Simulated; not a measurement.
A plane-wave DFT run (scalar-relativistic PAW potentials unless the input names others): input and command.

```yaml
crystal:
  lattice:
    - [-3.1542061832, 0.0, 0.0]
    - [-1.5771030916, -2.7316226834, 0.0]
    - [0.0, 0.0, 12.6399091344]
  atoms:
    - { symbol: W, position: [0.3333333333, 0.3333333333, 0.2401106884] }
    - { symbol: W, position: [0.6666666667, 0.6666666667, 0.7203320652] }
    - { symbol: S, position: [0.3333333333, 0.3333333333, 0.5957505584] }
    - { symbol: S, position: [0.6666666667, 0.6666666667, 0.1155291816] }
    - { symbol: S, position: [0.3333333333, 0.3333333333, 0.844913572] }
    - { symbol: S, position: [0.6666666667, 0.6666666667, 0.3646921952] }
basis:
  ecutwfc: 420
kpoints:
  mp_grid: { grid: [10, 9, 4] }
hamiltonian:
  xc: pbe
  dispersion: d3bj
scf:
  occupations: { method: gaussian, width: 0.05 }
  max_iter: 50
output:
  forces: true
  eigenvalues: true
  stress: true
```

```bash
dft run input.yaml --threads 2 --pin off --max-ram 5120MiB --backend cpu --events-out ev --progress --plain --runs-dir out
```

Abridged log:
```
Warning: crystal.symmetry: narrowed to the stabiliser of the k-point mesh — unitary ops 12 → 2; excluded 10 operations that carry a point of the 10×9×4 mesh (shift [0, 0, 0]) off the mesh (the run samples exactly the mesh kpoints.mp_grid names, as under crystal.symmetry.detect: false, and its converged state has the mesh's symmetry, not the crystal's; ε∞, the Born charges and the force constants of a linear response (`dielectric:` by the response, `phonons.method: dfpt`) are averaged over those of the crystal's operations that the state keeps within a tolerance, where `mesh_tensors`, `unaverag ...
Pseudopotentials: kind: paw
Pseudopotential: W, paw, valence charge 14, recommended cutoff 420 eV (normal)
Pseudopotential: S, paw, valence charge 6, recommended cutoff 420 eV (normal)
Functional definition: PBE
Crystal: 6 atoms, lattice volume = 108.907 Å³
Basis set: ecut = 420 eV, 2095 PW (Γ), exchange–correlation on 48×48×180 points (8 copies of the dense FFT grid, shifted against one another)
Bands: 32, of which v1, the nominal top of the filled ones, is band 26 counted from 1 (25 counted from 0)
Symmetry: 2 space group operations
k-points: 182 of 360
Initial density: superposition of atomic densities (neutral atoms: chi_scale 0, normalization atom), corrected by the library's trained network
Initial wavefunctions: pseudopotential atomic-orbital guess
Functional: x = pbe(κ = 0.804, μ = 0.21951497), c = pbe(β = 0.06672455)
SCF iter   1: F=—  HF=-24385.266486 eV  |F-HF|=—  |Δ(HF+E_count)|=         —  Δρ=5.27e-3  dr2=2.05e-2  ethr=1.77e-3  ⟨swp⟩=6.3  Hψ=27433  notcnv=0
SCF iter   2: F=—  HF=-24385.270646 eV  |F-HF|=—  |Δ(HF+E_count)|=   4.16e-3  Δρ=2.81e-3  dr2=2.66e-3  ethr=3.94e-5  ⟨swp⟩=2.1  Hψ=9816  notcnv=0  defer=58
SCF iter   3: F=—  HF=-24385.274524 eV  |F-HF|=—  |Δ(HF+E_count)|=   3.88e-3  Δρ=1.20e-3  dr2=5.90e-4  ethr=5.12e-6  ⟨swp⟩=2.5  Hψ=8671  notcnv=0  defer=58
SCF iter   4: F=—  HF=-24385.275473 eV  |F-HF|=—  |Δ(HF+E_count)|=   9.49e-4  Δρ=9.18e-5  dr2=1.41e-5  ethr=1.13e-6  ⟨swp⟩=2.0  Hψ=8439  notcnv=0  defer=58
SCF iter   5: F=—  HF=-24385.275493 eV  |F-HF|=—  |Δ(HF+E_count)|=   2.03e-5  Δρ=3.28e-5  dr2=3.01e-6  ethr=2.72e-8  ⟨swp⟩=2.3  Hψ=8815  notcnv=0  defer=58
SCF iter   6: F=—  HF=-24385.275494 eV  |F-HF|=—  |Δ(HF+E_count)|=   9.59e-7  Δρ=1.35e-5  dr2=1.19e-6  ethr=5.79e-9  ⟨swp⟩=2.0  Hψ=7909  notcnv=0  defer=58
SCF iter   7: F=-24385.275494 eV  HF=-24385.275494 eV  |F-HF|=2.69e-8  |Δ(HF+E_count)|=   1.75e-7  Δρ=5.59e-6  dr2=5.88e-8  ethr=1.92e-10  ⟨swp⟩=8.5  Hψ=27731  notcnv=0
SCF 1 converged in 7 iterations: F = -24385.275494 eV  dr2 = 5.88e-8
SCF converged after 7 iterations
Free energy (F): -24385.275494 eV
Harris-Foulkes:  -24385.275494 eV  (|F-HF|=2.69e-8)
Internal energy: -24385.275494 eV  (E = F + TS)
E sigma→0 (E₀):  -24385.275494 eV
Fermi energy:    11.825624 eV
  E_disp       = -2.505776  (pairwise vdW)
--- Forces (eV/Å), atoms counted from 1 ---
  atom   1  W     -0.00027592    -0.00000582    -0.01828168
  atom   2  W      0.00027592     0.00000582     0.01828168
  atom   3  S     -0.00014407     0.00000375    -0.00451472
  atom   4  S      0.00014108     0.00000419    -0.12083578
  atom   5  S     -0.00014108    -0.00000419     0.12083578
  atom   6  S      0.00014407    -0.00000375     0.00451472
--- Stress (GPa, compression-positive) ---
        0.025725       0.003631      -0.000036
        0.003631       0.027738      -0.000010
       -0.000036      -0.000010      -0.717465
  P = ⅓ Tr σ = -0.2213 GPa (-2.213 kbar)
```

One setting here is unusual or wrong in general: a mesh that breaks the symmetry (kpoints.mp_grid.grid: [10, 10, 3] → [10, 9, 4]). For this cell it did little harm to the result: the run converged in 7 SCF iterations (reference: 7) with an energy at zero smearing 0.03 meV/atom above the reference's, pressure -0.22 GPa, largest force 0.121 eV/Å, gap on the mesh 1.10 eV. The program drops the symmetry operations that the mesh breaks, which leaves more k-points to solve, 182 here. A reference run from the same start on usual settings converged with pressure -0.22 GPa, largest force 0.120 eV/Å, gap on the mesh 1.14 eV.

The run took 15 s on 2 threads of Arm Neoverse V2, with other jobs on the host, peak memory 0.68 GiB.